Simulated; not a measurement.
# TiGa3 (I4/mmm): equation of state

Aim: energy against volume of TiGa3 in PBE, for its equilibrium volume and stiffness.

All numbers are computed with an electronic-structure code; they aren't measurements. Logs are shortened: lines on timing, memory, paths and dates and some standing lists are left out, and cuts for length are marked.

## (1) The structure

It takes space group I4/mmm (No. 139, tetragonal). The conventional cell has a = 3.795 Å, b = 3.795 Å, c = 8.748 Å, α = 90.00°, β = 90.00°, γ = 90.00°. Around Ga (site symmetry -4m2) lie 8 Ga at 2.68 to 2.90 Å and 4 Ti at 2.90 Å. Ga (site symmetry 4/mmm) has 4 Ti at 2.68 Å and 8 Ga at 2.90 Å as nearest neighbours. Ti (site symmetry 4/mmm) has 12 Ga at 2.68 to 2.90 Å as nearest neighbours.

## (2) Single point, PBE, 14.80 Å³/atom (volume scaled by 0.94)

Input file input.yaml:

```yaml
crystal:
  lattice:
    - [-1.8587646413, 1.8587646413, 4.2847096395]
    - [1.8587646413, -1.8587646413, 4.2847096395]
    - [1.8587646413, 1.8587646413, -4.2847096395]
  atoms:
    - { symbol: Ga, position: [0.25, 0.75, 0.5] }
    - { symbol: Ga, position: [0.75, 0.25, 0.5] }
    - { symbol: Ga, position: [0.5, 0.5, 0.0] }
    - { symbol: Ti, position: [0.0, 0.0, 0.0] }
hamiltonian:
  xc: pbe
  pseudopotentials: { kind: paw }
kpoints:
  mp_grid: { grid: [10, 10, 10] }
scf:
  occupations: { method: fermi_dirac, width: 0.05 }
output:
  forces: true
  stress: true
  eigenvalues: true
```

Potentials or basis: built-in PAW.

Launch:

```console
> dft run input.yaml --threads 2 --pin off --max-ram 5120MiB --backend cpu --events-out ev --progress --plain --runs-dir out
```

The log of the run:

```text
Warning: RAYON_NUM_THREADS=2 ignored (pool sized by the plan → 2); use --threads N
Engine: dft, x86_64-unknown-linux-gnu
Pseudopotentials: kind: paw
Pseudopotential: Ga, paw, valence charge 13, recommended cutoff 420 eV (normal), Ga.paw
Pseudopotential: Ti, paw, valence charge 12, recommended cutoff 420 eV (normal), Ti.paw
Functional definition: PBE
  parameter kappa = 0.804
  parameter beta = 0.06672455060314922
  exchange = pbe_x(kappa = kappa, mu = beta*pi^2/3)
  correlation = pbe_c(beta = beta)
Crystal: 4 atoms, lattice volume = 59.215 Å³
Basis set: ecut = 420 eV, 1147 PW (Γ), exchange–correlation on 72×72×72 points (8 copies of the dense FFT grid, shifted against one another)
Bands: 31, of which v1, the nominal top of the filled ones, is band 26 counted from 1 (25 counted from 0)
Symmetry: 16 space group operations
Space group: I4/mmm (ITA 139), of the structure as read, at distance tolerance 3.9e-5 Å
k-points: 102 of 1000
Non-local potential: Ga, projectors of the file, l = 0: 2, l = 1: 2, l = 2: 3, l = 3: 1
Non-local potential: Ti, projectors of the file, l = 0: 3, l = 1: 2, l = 2: 3, l = 3: 1
PAW form: soft (Blöchl's): semilocal exchange-correlation on the pseudo side does not see the compensation charge
PAW one-centre angular grid: Ga, 590 points (default); XC on 64 Gauss nodes
PAW one-centre angular grid: Ti, 590 points (default); XC on 64 Gauss nodes
Initial density: superposition of atomic densities (neutral atoms: chi_scale 0, normalization atom), corrected by the library's trained network
Initial wavefunctions: pseudopotential atomic-orbital guess
Functional: x = pbe(κ = 0.804, μ = 0.2195149727645171), c = pbe(β = 0.06672455060314922)
SCF iter   1: F=—  HF=-13850.101794 eV  |F-HF|=—  |Δ(HF+E_count)|=         —  Δρ=2.30e-3  dr2=3.07e-3  ethr=1.77e-3  ⟨swp⟩=5.8  Hψ=12837  notcnv=0
preconditioner: auto → Kerker (q_TF=auto, 2.661 Å⁻¹)  [metal: Δε(μ)=0.051 eV  Ē_g=16.634 eV  σ=0.050 eV  W_gap=0.24  n_scr=14 (ndim 8)  ℏωp=33.8 eV  f_vac=0.000  D(μ)=1.31/eV (n_scr^D=10)]
SCF iter   2: F=—  HF=-13850.101760 eV  |F-HF|=—  |Δ(HF+E_count)|=   3.40e-5  Δρ=1.32e-3  dr2=1.06e-3  ethr=6.02e-6  ⟨swp⟩=1.4  Hψ=4221  notcnv=0
SCF iter   3: F=—  HF=-13850.101717 eV  |F-HF|=—  |Δ(HF+E_count)|=   4.32e-5  Δρ=2.59e-4  dr2=5.82e-5  ethr=2.09e-6  ⟨swp⟩=2.0  Hψ=3570  notcnv=0
SCF iter   4: F=—  HF=-13850.101712 eV  |F-HF|=—  |Δ(HF+E_count)|=   5.20e-6  Δρ=1.26e-4  dr2=6.73e-6  ethr=1.14e-7  ⟨swp⟩=2.0  Hψ=5290  notcnv=0
SCF iter   5: F=—  HF=-13850.101702 eV  |F-HF|=—  |Δ(HF+E_count)|=   9.64e-6  Δρ=4.40e-5  dr2=1.47e-6  ethr=1.32e-8  ⟨swp⟩=2.0  Hψ=5290  notcnv=0
SCF iter   6: F=-13850.101702 eV  HF=-13850.101702 eV  |F-HF|=1.32e-8  |Δ(HF+E_count)|=   1.55e-7  Δρ=9.93e-6  dr2=6.10e-8  ethr=1.96e-10  ⟨swp⟩=4.5  Hψ=13488  notcnv=0
SCF 1 converged in 6 iterations: F = -13850.101702 eV  dr2 = 6.10e-8
SCF converged after 6 iterations
Free energy (F): -13850.101702 eV
Harris-Foulkes:  -13850.101702 eV  (|F-HF|=1.32e-8)
Internal energy: -13850.090544 eV  (E = F + TS)
E sigma→0 (E₀):  -13850.096123 eV
Entropy (-TS):   -0.011158 eV (-2.790 meV/atom)
Fermi energy:    13.741994 eV
--- Per-component energies (eV) ---
  E_band       = -102.988884
  E_kinetic    = 626.832200
  E_local      = -5549.288905  (includes V_loc(G=0)·N_el)
  E_nonlocal   = 1278.177868
  E_hartree    = 2619.553931
  E_xc         = -310.029771
  E_vxc        = -302.937748  (∫ρ·V_xc dr)
  E_paw        = -7008.631287  (= ΣΔE_a)
  E_vpaw       = -1394.883965  (= ΣTr[D̂ρ^β])
  E_aug_tail   = -0.000298  (compensation charges beyond the density's cutoff)
  E_ewald      = -5506.704282
  E_smearing   = -0.011158  (= −TS)
  E_closure    = -0.000000  (closes the sum)
  Σ components = -13850.101702   (vs F -13850.101702, Δ=0.00e0)
--- Forces (eV/Å), atoms counted from 1 ---
  atom   1  Ga     0.00000000     0.00000000     0.00000000
  atom   2  Ga    -0.00000000    -0.00000000     0.00000000
  atom   3  Ga     0.00000000     0.00000000    -0.00000000
  atom   4  Ti    -0.00000000     0.00000000     0.00000000
  max |Σ_I F_I| component: 6.94e-18 eV/Å
--- Stress (GPa, compression-positive) ---
        8.568548       0.000000       0.000000
        0.000000       8.568548       0.000000
        0.000000       0.000000       8.781316
  P = ⅓ Tr σ = 8.6395 GPa (86.395 kbar)
--- Band table (eV; the first three rows and the last of 102) ---
  k-point 0: bands = ["-42.8551", "-19.1880", "-19.1880", "-19.1076", "-1.3723", "-1.2351", "-1.1990", "-1.0363", "-1.0363", "-0.9973", "-0.9973", "-0.9361", "-0.9239", "-0.9115", "-0.7679", "-0.7370", "-0.7370", "-0.7144", "-0.5402", "2.0432", "9.8009", "10.4418", "12.3858", "12.3858", "12.4752", "14.5371", "14.9429", "15.9829", "15.9829", "17.1541", "17.4641"]
  k-point 1: bands = ["-42.8547", "-19.1924", "-19.1912", "-19.1070", "-1.3422", "-1.2071", "-1.1740", "-1.0528", "-1.0185", "-1.0011", "-0.9984", "-0.9203", "-0.9155", "-0.9013", "-0.7851", "-0.7627", "-0.7361", "-0.7319", "-0.5805", "2.2699", "9.9552", "10.4046", "11.3820", "12.1871", "12.3484", "13.8788", "15.5902", "16.1248", "16.2316", "16.3582", "17.2364"]
  k-point 2: bands = ["-42.8537", "-19.2028", "-19.1995", "-19.1056", "-1.2845", "-1.1354", "-1.1211", "-1.0604", "-1.0137", "-1.0033", "-0.9771", "-0.9018", "-0.8818", "-0.8743", "-0.8451", "-0.8243", "-0.7767", "-0.7667", "-0.6362", "2.9467", "10.0984", "10.2343", "10.2519", "11.6132", "12.2838", "12.4843", "15.9465", "16.1806", "16.3656", "16.4343", "17.0683"]
  k-point 101: bands = ["-42.8550", "-19.1881", "-19.1881", "-19.1116", "-1.3563", "-1.3136", "-1.2156", "-1.2156", "-1.1178", "-1.0571", "-0.9391", "-0.9016", "-0.8061", "-0.8061", "-0.7376", "-0.7376", "-0.7180", "-0.6621", "-0.5402", "3.6513", "4.8808", "11.6549", "12.5091", "12.5091", "13.6589", "14.7178", "14.7178", "14.9616", "17.2704", "18.2613", "19.5668"]
```

Run time: 5.8 s. Hardware: 2 threads of Intel Xeon Platinum 8259CL at 2.50GHz (Skylake/Cascade Lake), shared host; peak memory 0.53 GiB.

Results:

- Free energy: -13850.1017 eV
- Pressure: 8.6 GPa
- Band gap on the k mesh: none (metal or under the smearing width)

## (3) Single point, PBE, 15.12 Å³/atom (volume scaled by 0.96)

Edit input.yaml of step 2 so:

```diff
@@ -2,5 +2,5 @@
   lattice:
-    - [-1.8587646413, 1.8587646413, 4.2847096395]
-    - [1.8587646413, -1.8587646413, 4.2847096395]
-    - [1.8587646413, 1.8587646413, -4.2847096395]
+    - [-1.8718549644, 1.8718549644, 4.3148846452]
+    - [1.8718549644, -1.8718549644, 4.3148846452]
+    - [1.8718549644, 1.8718549644, -4.3148846452]
   atoms:
```

Potentials or basis: built-in PAW.

Launch:

```console
> dft run input.yaml --threads 2 --pin off --max-ram 5120MiB --backend cpu --events-out ev --progress --plain --runs-dir out
```

The log of the run:

```text
Warning: RAYON_NUM_THREADS=2 ignored (pool sized by the plan → 2); use --threads N
[... 9 set-up lines as earlier in the session ...]
Crystal: 4 atoms, lattice volume = 60.475 Å³
Basis set: ecut = 420 eV, 1203 PW (Γ), exchange–correlation on 72×72×72 points (8 copies of the dense FFT grid, shifted against one another)
Bands: 31, of which v1, the nominal top of the filled ones, is band 26 counted from 1 (25 counted from 0)
[... 2 set-up lines as earlier in the session ...]
k-points: 102 of 1000
[... 3 set-up lines as earlier in the session ...]
[... 23 lines left out ...]
  E_kinetic    = 625.248169
  E_local      = -5608.703065  (includes V_loc(G=0)·N_el)
  E_nonlocal   = 1278.304349
  E_hartree    = 2641.352664
  E_xc         = -309.256247
  E_vxc        = -301.899146  (∫ρ·V_xc dr)
  E_paw        = -7008.897976  (= ΣΔE_a)
  E_vpaw       = -1395.405665  (= ΣTr[D̂ρ^β])
  E_aug_tail   = -0.000310  (compensation charges beyond the density's cutoff)
  E_ewald      = -5468.194600
  E_smearing   = -0.011502  (= −TS)
  E_closure    = 0.000000  (closes the sum)
  Σ components = -13850.158518   (vs F -13850.158518, Δ=0.00e0)
--- Forces (eV/Å), atoms counted from 1 ---
  atom   1  Ga    -0.00000000     0.00000000     0.00000000
  atom   2  Ga    -0.00000000    -0.00000000     0.00000000
  atom   3  Ga     0.00000000     0.00000000    -0.00000000
  atom   4  Ti     0.00000000     0.00000000     0.00000000
  max |Σ_I F_I| component: 2.08e-17 eV/Å
--- Stress (GPa, compression-positive) ---
        5.711128       0.000000      -0.000000
        0.000000       5.711128      -0.000000
       -0.000000      -0.000000       6.158714
  P = ⅓ Tr σ = 5.8603 GPa (58.603 kbar)
--- Band table (eV; the first three rows and the last of 102) ---
  k-point 0: bands = ["-43.2531", "-19.5794", "-19.5794", "-19.4996", "-1.6791", "-1.5459", "-1.5100", "-1.3581", "-1.3581", "-1.3211", "-1.3211", "-1.2589", "-1.2492", "-1.2411", "-1.1026", "-1.0738", "-1.0738", "-1.0531", "-0.8864", "1.8504", "9.4654", "10.1619", "12.0787", "12.0787", "12.1699", "14.0692", "14.5629", "15.5905", "15.5905", "16.6907", "17.0328"]
  k-point 1: bands = ["-43.2528", "-19.5833", "-19.5823", "-19.4991", "-1.6502", "-1.5194", "-1.4866", "-1.3737", "-1.3410", "-1.3246", "-1.3222", "-1.2442", "-1.2416", "-1.2314", "-1.1191", "-1.0981", "-1.0729", "-1.0697", "-0.9247", "2.0733", "9.6161", "10.1309", "11.0546", "11.8833", "12.0349", "13.5250", "15.1415", "15.7260", "15.8121", "15.9636", "16.7816"]
  k-point 2: bands = ["-43.2519", "-19.5927", "-19.5898", "-19.4978", "-1.5946", "-1.4517", "-1.4378", "-1.3802", "-1.3360", "-1.3266", "-1.3012", "-1.2289", "-1.2125", "-1.2017", "-1.1764", "-1.1564", "-1.1122", "-1.1018", "-0.9777", "2.7389", "9.7733", "9.9028", "9.9719", "11.3121", "11.9620", "12.1640", "15.5566", "15.7743", "15.9242", "15.9981", "16.6181"]
  k-point 101: bands = ["-43.2530", "-19.5794", "-19.5794", "-19.5031", "-1.6643", "-1.6200", "-1.5277", "-1.5277", "-1.4337", "-1.3734", "-1.2634", "-1.2310", "-1.1400", "-1.1400", "-1.0748", "-1.0748", "-1.0566", "-1.0019", "-0.8865", "3.4294", "4.6430", "11.3186", "12.1903", "12.1903", "13.3132", "14.3513", "14.3513", "14.5816", "16.7634", "17.8205", "19.1457"]
```

Run time: 5.9 s. Hardware: 2 threads of Intel Xeon Platinum 8259CL at 2.50GHz (Skylake/Cascade Lake), shared host; peak memory 0.53 GiB.

What came out:

```
Free energy            : -13850.1585 eV
Pressure               : 5.9 GPa
Band gap on the k mesh : none (metal or under the smearing width)
```

## (4) Single point, PBE, 15.43 Å³/atom (volume scaled by 0.98)

Edit input.yaml of step 3 so:

```diff
@@ -2,5 +2,5 @@
   lattice:
-    - [-1.8718549644, 1.8718549644, 4.3148846452]
-    - [1.8718549644, -1.8718549644, 4.3148846452]
-    - [1.8718549644, 1.8718549644, -4.3148846452]
+    - [-1.8847647169, 1.8847647169, 4.3446434108]
+    - [1.8847647169, -1.8847647169, 4.3446434108]
+    - [1.8847647169, 1.8847647169, -4.3446434108]
   atoms:
```

Launch:

```console
> dft run input.yaml --threads 2 --pin off --max-ram 5120MiB --backend cpu --events-out ev --progress --plain --runs-dir out
```

Wall time 6 s (2 threads of Intel Xeon Platinum 8259CL at 2.50GHz (Skylake/Cascade Lake), shared host); peak memory 0.53 GiB.

The run converged. Its results:

- Free energy: -13850.1946 eV
- Pressure: 3.4 GPa
- Band gap on the k mesh: none (metal or under the smearing width)

## (5) Single point, PBE, 15.75 Å³/atom

Edit input.yaml of step 4 so:

```diff
@@ -2,5 +2,5 @@
   lattice:
-    - [-1.8847647169, 1.8847647169, 4.3446434108]
-    - [1.8847647169, -1.8847647169, 4.3446434108]
-    - [1.8847647169, 1.8847647169, -4.3446434108]
+    - [-1.8975, 1.8975, 4.374]
+    - [1.8975, -1.8975, 4.374]
+    - [1.8975, 1.8975, -4.374]
   atoms:
```

Launch:

```console
> dft run input.yaml --threads 2 --pin off --max-ram 5120MiB --backend cpu --events-out ev --progress --plain --runs-dir out
```

Wall time 5.7 s (2 threads of Intel Xeon Platinum 8259CL at 2.50GHz (Skylake/Cascade Lake), shared host); peak memory 0.52 GiB.

Results (log left out):

| Quantity | Value |
| --- | --- |
| Free energy | -13850.2123 eV |
| Pressure | 1.2 GPa |
| Band gap on the k mesh | none (metal or under the smearing width) |

## (6) Single point, PBE, 16.06 Å³/atom (volume scaled by 1.02)

Edit input.yaml of step 5 so:

```diff
@@ -2,5 +2,5 @@
   lattice:
-    - [-1.8975, 1.8975, 4.374]
-    - [1.8975, -1.8975, 4.374]
-    - [1.8975, 1.8975, -4.374]
+    - [-1.9100665914, 1.9100665914, 4.4029677316]
+    - [1.9100665914, -1.9100665914, 4.4029677316]
+    - [1.9100665914, 1.9100665914, -4.4029677316]
   atoms:
```

Potentials or basis: built-in PAW.

Launch:

```console
> dft run input.yaml --threads 2 --pin off --max-ram 5120MiB --backend cpu --events-out ev --progress --plain --runs-dir out
```

It took 6 s on 2 threads of Intel Xeon Platinum 8259CL at 2.50GHz (Skylake/Cascade Lake), shared host; peak memory 0.52 GiB.

The run converged. Its results:

```
Free energy            : -13850.2134 eV
Pressure               : -0.8 GPa
Band gap on the k mesh : none (metal or under the smearing width)
```

## (7) Single point, PBE, 16.38 Å³/atom (volume scaled by 1.04)

Edit input.yaml of step 6 so:

```diff
@@ -2,5 +2,5 @@
   lattice:
-    - [-1.9100665914, 1.9100665914, 4.4029677316]
-    - [1.9100665914, -1.9100665914, 4.4029677316]
-    - [1.9100665914, 1.9100665914, -4.4029677316]
+    - [-1.9224699687, 1.9224699687, 4.4315592323]
+    - [1.9224699687, -1.9224699687, 4.4315592323]
+    - [1.9224699687, 1.9224699687, -4.4315592323]
   atoms:
```

Launch:

```console
> dft run input.yaml --threads 2 --pin off --max-ram 5120MiB --backend cpu --events-out ev --progress --plain --runs-dir out
```

It took 5.9 s on 2 threads of Intel Xeon Platinum 8259CL at 2.50GHz (Skylake/Cascade Lake), shared host; peak memory 0.52 GiB.

The run converged. Its results:

```yaml
Free_energy: -13850.1997 eV
Pressure: -2.6 GPa
Band_gap_on_the_k_mesh: none (metal or under the smearing width)
```

## (8) Single point, PBE, 16.69 Å³/atom (volume scaled by 1.06)

Edit input.yaml of step 7 so:

```diff
@@ -2,5 +2,5 @@
   lattice:
-    - [-1.9224699687, 1.9224699687, 4.4315592323]
-    - [1.9224699687, -1.9224699687, 4.4315592323]
-    - [1.9224699687, 1.9224699687, -4.4315592323]
+    - [-1.9347153305, 1.9347153305, 4.4597864853]
+    - [1.9347153305, -1.9347153305, 4.4597864853]
+    - [1.9347153305, 1.9347153305, -4.4597864853]
   atoms:
```

Launch:

```console
> dft run input.yaml --threads 2 --pin off --max-ram 5120MiB --backend cpu --events-out ev --progress --plain --runs-dir out
```

Run time: 6.2 s. Hardware: 2 threads of Intel Xeon Platinum 8259CL at 2.50GHz (Skylake/Cascade Lake), shared host; peak memory 0.53 GiB.

The run converged. Its results:

- Free energy: -13850.1728 eV
- Pressure: -4.2 GPa
- Band gap on the k mesh: none (metal or under the smearing width)

## (9) Equation of state, PBE

Potentials or basis: built-in PAW.

This step only gathers the single runs of the series.

What came out:

```
Equilibrium volume                        : 15.93 Å³/atom
Bulk modulus at fixed shape and positions : 100 GPa
Pressure derivative of the bulk modulus   : 4.7
```

Energy against volume, from the lowest point:
```csv
volume (Å³/atom),energy (meV/atom)
14.804,27.92
15.119,13.72
15.434,4.69
15.749,0.28
16.064,0.00
16.379,3.42
16.694,10.14
```

Caveat: the cell was scaled at fixed shape and fractional positions, which overstates the stiffness of a crystal with free parameters, most of all of layers and chains.
